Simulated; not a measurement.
# PbO (Litharge) (P4/nmm): notebook

Runs on PbO (Litharge). Level: SVWN5. Tasks: single point, equation of state.

Program: an electronic-structure code. These are calculated values, not measurements. Logs are shortened: lines on timing, memory, paths and dates and some standing lists are left out, and cuts for length are marked.

### 1 The crystal as given

The structure is tetragonal, space group P4/nmm (No. 129). Conventional cell: a = 3.990 Å, b = 3.990 Å, c = 5.010 Å, α = 90.00°, β = 90.00°, γ = 90.00°. Around Pb (site symmetry 4mm) lie 4 O at 2.33 Å. O (site symmetry -4m2) is surrounded by 4 Pb at 2.33 Å.

### 2 Single point, SVWN5, 18.74 Å³/atom (volume scaled by 0.94)

Input file input.yaml:

```yaml
crystal:
  lattice:
    - [3.9085485738, 0.0, 0.0]
    - [0.0, 3.9085485738, 0.0]
    - [0.0, 0.0, 4.9077264047]
  atoms:
    - { symbol: Pb, position: [0.5, 0.0, 0.76] }
    - { symbol: Pb, position: [0.0, 0.5, 0.24] }
    - { symbol: O, position: [0.5, 0.5, 0.0] }
    - { symbol: O, position: [0.0, 0.0, 0.0] }
hamiltonian:
  xc: { exchange: slater, correlation: vwn5 }
  pseudopotentials: { kind: paw }
kpoints:
  mp_grid: { grid: [7, 7, 6] }
scf:
  occupations: { method: fermi_dirac, width: 0.05 }
output:
  forces: true
  stress: true
  eigenvalues: true
```

Potentials or basis: built-in PAW.

The run is started by

```console
$ dft run input.yaml --threads 2 --pin off --max-ram 5120MiB --backend cpu --events-out ev --progress --plain --runs-dir out
```

The log of the run:

```text
Warning: RAYON_NUM_THREADS=2 ignored (pool sized by the plan → 2); use --threads N
Engine: dft, aarch64-unknown-linux-gnu
Pseudopotentials: kind: paw
Pseudopotential: Pb, paw, valence charge 14, recommended cutoff 420 eV (normal), Pb.paw
Pseudopotential: O, paw, valence charge 6, recommended cutoff 420 eV (normal), O.paw
Functional definition: unnamed
  exchange = slater_x
  correlation = vwn5_c
Crystal: 4 atoms, lattice volume = 74.974 Å³
Basis set: ecut = 420 eV, 1489 PW (Γ)
Bands: 24, of which v1, the nominal top of the filled ones, is band 20 counted from 1 (19 counted from 0)
Symmetry: 16 space group operations
Space group: P4/nmm (ITA 129), of the structure as read, at distance tolerance 4.2e-5 Å
k-points: 40 of 294
Non-local potential: Pb, projectors of the file, l = 0: 2, l = 1: 2, l = 2: 2, l = 3: 2
Non-local potential: O, projectors of the file, l = 0: 2, l = 1: 2, l = 2: 1
PAW form: soft (Blöchl's): semilocal exchange-correlation on the pseudo side does not see the compensation charge
PAW frozen core: Pb, regenerated for the run's functional, and the local potential with it (the file was generated under x = pbe(κ = 0.804, μ = 0.2195149727645171), c = pbe(β = 0.06672455060314922))
PAW frozen core: O, regenerated for the run's functional, and the local potential with it (the file was generated under x = pbe(κ = 0.804, μ = 0.2195149727645171), c = pbe(β = 0.06672455060314922))
PAW one-centre angular grid: Pb, 590 points (default); XC on 64 Gauss nodes
PAW one-centre angular grid: O, 110 points (default); XC on 64 Gauss nodes
Initial density: superposition of atomic densities (neutral atoms: chi_scale 0, normalization atom), corrected by the library's trained network
Initial wavefunctions: pseudopotential atomic-orbital guess
Functional: x = slater, c = vwn5
SCF iter   1: F=—  HF=-24316.606193 eV  |F-HF|=—  |Δ(HF+E_count)|=         —  Δρ=1.42e-2  dr2=1.48e-1  ethr=1.77e-3  ⟨swp⟩=6.2  Hψ=4395  notcnv=0
preconditioner: auto → Resta (q_TF=auto, 2.457 Å⁻¹)  ε∞=4.1  [insulator: Δε(μ)=1.159 eV  Ē_g=15.370 eV  σ=0.050 eV  W_gap=1.00  n_scr=18 (ndim 8)  ℏωp=27.1 eV  f_vac=0.026  D(μ)=0.00/eV (n_scr^D=0)  ε∞_Penn≈4.1]
SCF iter   2: F=—  HF=-24316.580291 eV  |F-HF|=—  |Δ(HF+E_count)|=   2.59e-2  Δρ=6.32e-3  dr2=2.10e-2  ethr=3.70e-4  ⟨swp⟩=2.5  Hψ=1708  notcnv=0
SCF iter   3: F=—  HF=-24316.575692 eV  |F-HF|=—  |Δ(HF+E_count)|=   4.60e-3  Δρ=1.87e-3  dr2=1.57e-3  ethr=5.24e-5  ⟨swp⟩=2.0  Hψ=1359  notcnv=0
SCF iter   4: F=—  HF=-24316.575138 eV  |F-HF|=—  |Δ(HF+E_count)|=   5.54e-4  Δρ=2.92e-4  dr2=6.23e-5  ethr=3.92e-6  ⟨swp⟩=2.0  Hψ=1483  notcnv=0
SCF iter   5: F=—  HF=-24316.575136 eV  |F-HF|=—  |Δ(HF+E_count)|=   2.30e-6  Δρ=4.62e-5  dr2=3.05e-6  ethr=1.56e-7  ⟨swp⟩=2.0  Hψ=1271  notcnv=0
SCF iter   6: F=—  HF=-24316.575136 eV  |F-HF|=—  |Δ(HF+E_count)|=   1.52e-7  Δρ=1.86e-5  dr2=5.18e-7  ethr=7.62e-9  ⟨swp⟩=1.8  Hψ=1059  notcnv=0
SCF iter   7: F=-24316.575136 eV  HF=-24316.575136 eV  |F-HF|=1.67e-10  |Δ(HF+E_count)|=   1.60e-8  Δρ=2.65e-6  dr2=6.03e-9  ethr=2.50e-10  ⟨swp⟩=7.1  Hψ=4729  notcnv=0
SCF 1 converged in 7 iterations: F = -24316.575136 eV  dr2 = 6.03e-9
SCF converged after 7 iterations
Free energy (F): -24316.575136 eV
Harris-Foulkes:  -24316.575136 eV  (|F-HF|=1.67e-10)
Internal energy: -24316.575136 eV  (E = F + TS)
E sigma→0 (E₀):  -24316.575136 eV
Entropy (-TS):   -0.000000 eV (-0.000 meV/atom)
Fermi energy:    9.692089 eV
--- Per-component energies (eV) ---
  E_band       = -87.791174
  E_kinetic    = 930.072585
  E_local      = -3006.711235  (includes V_loc(G=0)·N_el)
  E_nonlocal   = 810.652452
  E_hartree    = 1191.390736
  E_xc         = -583.648901
  E_vxc        = -454.038786  (∫ρ·V_xc dr)
  E_paw        = -20503.604351  (= ΣΔE_a)
  E_vpaw       = -750.554579  (= ΣTr[D̂ρ^β])
  E_aug_tail   = 0.004937  (compensation charges beyond the density's cutoff)
  E_ewald      = -3154.771123
  E_core_change = 0.039764  (= ΣΔE_core)
  E_smearing   = -0.000000  (= −TS)
  E_closure    = 0.000000  (closes the sum)
  Σ components = -24316.575136   (vs F -24316.575136, Δ=0.00e0)
--- Forces (eV/Å), atoms counted from 1 ---
  atom   1  Pb    -0.00000000     0.00000000    -0.22420928
  atom   2  Pb     0.00000000     0.00000000     0.22420928
  atom   3  O     -0.00000000     0.00000000     0.00000000
  atom   4  O      0.00000000     0.00000000    -0.00000000
  max |Σ_I F_I| component: 1.11e-16 eV/Å
--- Stress (GPa, compression-positive) ---
        1.991863       0.000000      -0.000000
        0.000000       1.991863      -0.000000
       -0.000000      -0.000000       1.239561
  P = ⅓ Tr σ = 1.7411 GPa (17.411 kbar)
--- Band table (eV; the first three rows and the last of 40) ---
  k-point 0: bands = ["-9.6063", "-8.9405", "-7.0087", "-7.0087", "-6.9228", "-6.9228", "-6.8061", "-6.7210", "-6.7210", "-6.7117", "-6.6833", "-5.1653", "1.5531", "2.1516", "4.3811", "4.3811", "7.1189", "7.1579", "7.1579", "9.0297", "11.5340", "14.5671", "14.6769", "14.6769"]
  k-point 1: bands = ["-9.5975", "-8.9350", "-6.9952", "-6.9952", "-6.9341", "-6.9082", "-6.7989", "-6.7379", "-6.7379", "-6.7171", "-6.6907", "-5.1604", "0.8151", "3.0945", "4.4273", "4.4273", "7.1086", "7.1516", "7.1516", "8.8715", "11.2489", "13.9342", "13.9342", "14.4304"]
  k-point 2: bands = ["-9.5799", "-8.9240", "-6.9612", "-6.9612", "-6.9569", "-6.8745", "-6.7800", "-6.7788", "-6.7788", "-6.7321", "-6.7098", "-5.1507", "0.1724", "4.2682", "4.5243", "4.5243", "7.0886", "7.1356", "7.1356", "8.3302", "10.9640", "13.1757", "13.1757", "13.6838"]
  k-point 39: bands = ["-9.1622", "-9.1318", "-6.8750", "-6.8428", "-6.8123", "-6.7897", "-6.7786", "-6.7756", "-6.7378", "-6.7366", "-5.7932", "-5.6880", "0.4885", "0.6600", "4.4337", "4.8049", "6.6788", "6.8934", "7.5890", "7.7884", "12.4231", "12.5579", "13.2091", "14.1272"]
```

Run time: 3.5 s. Hardware: 2 threads of Arm Neoverse N1, shared host; peak memory 0.34 GiB.

Results:

- Free energy: -24316.5751 eV
- Pressure: 1.7 GPa
- Largest force: 0.224 eV/Å
- Band gap on the k mesh: 1.29 eV, indirect (least direct gap 2.38 eV)

Caveat: odd divisions of the mesh miss points on the zone boundary, where band edges often lie, so the gap on the mesh can be too wide; the pressure holds a Pulay correction of +0.4 GPa for the finite cutoff; spin-orbit coupling is left out, which as a rule narrows the gap of such compounds by several tenths of an eV; the PAW data sets come from PBE, with cores solved anew for the run's functional, which leaves a small shift of forces and pressure.

### 3 Single point, SVWN5, 19.14 Å³/atom (volume scaled by 0.96)

input.yaml, as its differences from that of step 2:

```diff
@@ -2,5 +2,5 @@
   lattice:
-    - [3.9085485738, 0.0, 0.0]
-    - [0.0, 3.9085485738, 0.0]
-    - [0.0, 0.0, 4.9077264047]
+    - [3.9360744706, 0.0, 0.0]
+    - [0.0, 3.9360744706, 0.0]
+    - [0.0, 0.0, 4.942288997]
   atoms:
```

Potentials or basis: built-in PAW.

The run is started by

```console
$ dft run input.yaml --threads 2 --pin off --max-ram 5120MiB --backend cpu --events-out ev --progress --plain --runs-dir out
```

Wall time 3.6 s (2 threads of Arm Neoverse N1, shared host); peak memory 0.35 GiB.

The run converged. Its results:

```
Free energy            : -24316.5822 eV
Pressure               : -0.3 GPa
Largest force          : 0.077 eV/Å
Band gap on the k mesh : 1.33 eV, indirect (least direct gap 2.35 eV)
```

Caveat: odd divisions of the mesh miss points on the zone boundary, where band edges often lie, so the gap on the mesh can be too wide; the pressure holds a Pulay correction of +0.4 GPa for the finite cutoff; spin-orbit coupling is left out, which as a rule narrows the gap of such compounds by several tenths of an eV; the PAW data sets come from PBE, with cores solved anew for the run's functional, which leaves a small shift of forces and pressure.

### 4 Single point, SVWN5, 19.54 Å³/atom (volume scaled by 0.98)

input.yaml, as its differences from that of step 3:

```diff
@@ -2,5 +2,5 @@
   lattice:
-    - [3.9360744706, 0.0, 0.0]
-    - [0.0, 3.9360744706, 0.0]
-    - [0.0, 0.0, 4.942288997]
+    - [3.9632206696, 0.0, 0.0]
+    - [0.0, 3.9632206696, 0.0]
+    - [0.0, 0.0, 4.9763748258]
   atoms:
@@ -21 +21,5 @@
   eigenvalues: true
+  write_density: true
+  write_potential: true
+  elf: true
+  volumetric_format: npy
```

The run is started by

```console
$ dft run input.yaml --threads 2 --pin off --max-ram 5120MiB --backend cpu --events-out ev --progress --plain --runs-dir out
```

It took 5 s on 2 threads of Arm Neoverse N1, shared host; peak memory 0.35 GiB.

It converged, with:

- Free energy: -24316.5703 eV
- Pressure: -2.1 GPa
- Largest force: 0.355 eV/Å
- Band gap on the k mesh: 1.36 eV, indirect (least direct gap 2.32 eV)

Caveat: odd divisions of the mesh miss points on the zone boundary, where band edges often lie, so the gap on the mesh can be too wide; the pressure holds a Pulay correction of +0.4 GPa for the finite cutoff; spin-orbit coupling is left out, which as a rule narrows the gap of such compounds by several tenths of an eV; the PAW data sets come from PBE, with cores solved anew for the run's functional, which leaves a small shift of forces and pressure.

### 5 Single point, SVWN5, 19.94 Å³/atom

input.yaml, as its differences from that of step 4:

```diff
@@ -2,5 +2,5 @@
   lattice:
-    - [3.9632206696, 0.0, 0.0]
-    - [0.0, 3.9632206696, 0.0]
-    - [0.0, 0.0, 4.9763748258]
+    - [3.99, 0.0, 0.0]
+    - [0.0, 3.99, 0.0]
+    - [0.0, 0.0, 5.01]
   atoms:
@@ -21,5 +21 @@
   eigenvalues: true
-  write_density: true
-  write_potential: true
-  elf: true
-  volumetric_format: npy
```

The run is started by

```console
$ dft run input.yaml --threads 2 --pin off --max-ram 5120MiB --backend cpu --events-out ev --progress --plain --runs-dir out
```

It took 3.8 s on 2 threads of Arm Neoverse N1, shared host; peak memory 0.35 GiB.

Results (log left out):

- Free energy: -24316.5415 eV
- Pressure: -3.7 GPa
- Largest force: 0.612 eV/Å
- Band gap on the k mesh: 1.39 eV, indirect (least direct gap 2.29 eV)

Caveat: odd divisions of the mesh miss points on the zone boundary, where band edges often lie, so the gap on the mesh can be too wide; the pressure holds a Pulay correction of +0.4 GPa for the finite cutoff; spin-orbit coupling is left out, which as a rule narrows the gap of such compounds by several tenths of an eV; the PAW data sets come from PBE, with cores solved anew for the run's functional, which leaves a small shift of forces and pressure.

### 6 Single point, SVWN5, 20.34 Å³/atom (volume scaled by 1.02)

input.yaml, as its differences from that of step 5:

```diff
@@ -2,5 +2,5 @@
   lattice:
-    - [3.99, 0.0, 0.0]
-    - [0.0, 3.99, 0.0]
-    - [0.0, 0.0, 5.01]
+    - [4.0164246111, 0.0, 0.0]
+    - [0.0, 4.0164246111, 0.0]
+    - [0.0, 0.0, 5.0431797749]
   atoms:
```

Potentials or basis: built-in PAW.

The run is started by

```console
$ dft run input.yaml --threads 2 --pin off --max-ram 5120MiB --backend cpu --events-out ev --progress --plain --runs-dir out
```

It took 3.8 s on 2 threads of Arm Neoverse N1, shared host; peak memory 0.35 GiB.

It converged, with:

* Free energy: -24316.4976 eV
* Pressure: -5.1 GPa
* Largest force: 0.850 eV/Å
* Band gap on the k mesh: 1.41 eV, indirect (least direct gap 2.26 eV)

Caveat: odd divisions of the mesh miss points on the zone boundary, where band edges often lie, so the gap on the mesh can be too wide; the pressure holds a Pulay correction of +0.4 GPa for the finite cutoff; spin-orbit coupling is left out, which as a rule narrows the gap of such compounds by several tenths of an eV; the PAW data sets come from PBE, with cores solved anew for the run's functional, which leaves a small shift of forces and pressure.

### 7 Single point, SVWN5, 20.74 Å³/atom (volume scaled by 1.04)

input.yaml, as its differences from that of step 6:

```diff
@@ -2,5 +2,5 @@
   lattice:
-    - [4.0164246111, 0.0, 0.0]
-    - [0.0, 4.0164246111, 0.0]
-    - [0.0, 0.0, 5.0431797749]
+    - [4.0425060212, 0.0, 0.0]
+    - [0.0, 4.0425060212, 0.0]
+    - [0.0, 0.0, 5.0759286131]
   atoms:
```

The run is started by

```console
$ dft run input.yaml --threads 2 --pin off --max-ram 5120MiB --backend cpu --events-out ev --progress --plain --runs-dir out
```

Wall time 3.9 s (2 threads of Arm Neoverse N1, shared host); peak memory 0.35 GiB.

Results (log left out):

- Free energy: -24316.4404 eV
- Pressure: -6.4 GPa
- Largest force: 1.070 eV/Å
- Band gap on the k mesh: 1.44 eV, indirect (least direct gap 2.21 eV)

Caveat: odd divisions of the mesh miss points on the zone boundary, where band edges often lie, so the gap on the mesh can be too wide; the pressure holds a Pulay correction of +0.4 GPa for the finite cutoff; spin-orbit coupling is left out, which as a rule narrows the gap of such compounds by several tenths of an eV; the PAW data sets come from PBE, with cores solved anew for the run's functional, which leaves a small shift of forces and pressure; forces of over 1 eV/Å show positions far from the minimum, so gaps and moduli don't describe the material at rest.

### 8 Single point, SVWN5, 21.14 Å³/atom (volume scaled by 1.06)

input.yaml, as its differences from that of step 7:

```diff
@@ -2,5 +2,5 @@
   lattice:
-    - [4.0425060212, 0.0, 0.0]
-    - [0.0, 4.0425060212, 0.0]
-    - [0.0, 0.0, 5.0759286131]
+    - [4.0682551615, 0.0, 0.0]
+    - [0.0, 4.0682551615, 0.0]
+    - [0.0, 0.0, 5.1082602403]
   atoms:
```

The run is started by

```console
$ dft run input.yaml --threads 2 --pin off --max-ram 5120MiB --backend cpu --events-out ev --progress --plain --runs-dir out
```

Wall time 4.1 s (2 threads of Arm Neoverse N1, shared host); peak memory 0.35 GiB.

The run converged. Its results:

- Free energy: -24316.3711 eV
- Pressure: -7.5 GPa
- Largest force: 1.274 eV/Å
- Band gap on the k mesh: 1.46 eV, indirect (least direct gap 2.15 eV)

Caveat: odd divisions of the mesh miss points on the zone boundary, where band edges often lie, so the gap on the mesh can be too wide; the pressure holds a Pulay correction of +0.4 GPa for the finite cutoff; spin-orbit coupling is left out, which as a rule narrows the gap of such compounds by several tenths of an eV; the PAW data sets come from PBE, with cores solved anew for the run's functional, which leaves a small shift of forces and pressure; forces of over 1 eV/Å show positions far from the minimum, so gaps and moduli don't describe the material at rest.

### 9 Equation of state, SVWN5

Potentials or basis: built-in PAW.

This step only gathers the single runs of the series.

Results:

| Property | Result |
| --- | --- |
| Equilibrium volume | 19.08 Å³/atom |
| Bulk modulus at fixed shape and positions | 92 GPa |
| Pressure derivative of the bulk modulus | 4.5 |

Energy against volume, from the lowest point:
| volume (Å³/atom) | energy (meV/atom) |
| --- | --- |
| 18.744 | 1.75 |
| 19.142 | 0.00 |
| 19.541 | 2.96 |
| 19.940 | 10.17 |
| 20.339 | 21.14 |
| 20.738 | 35.44 |
| 21.136 | 52.76 |

Caveat: the cell was scaled at fixed shape and fractional positions, which overstates the stiffness of a crystal with free parameters, most of all of layers and chains. The run has no spin-orbit coupling, so splittings on Pb are missing.
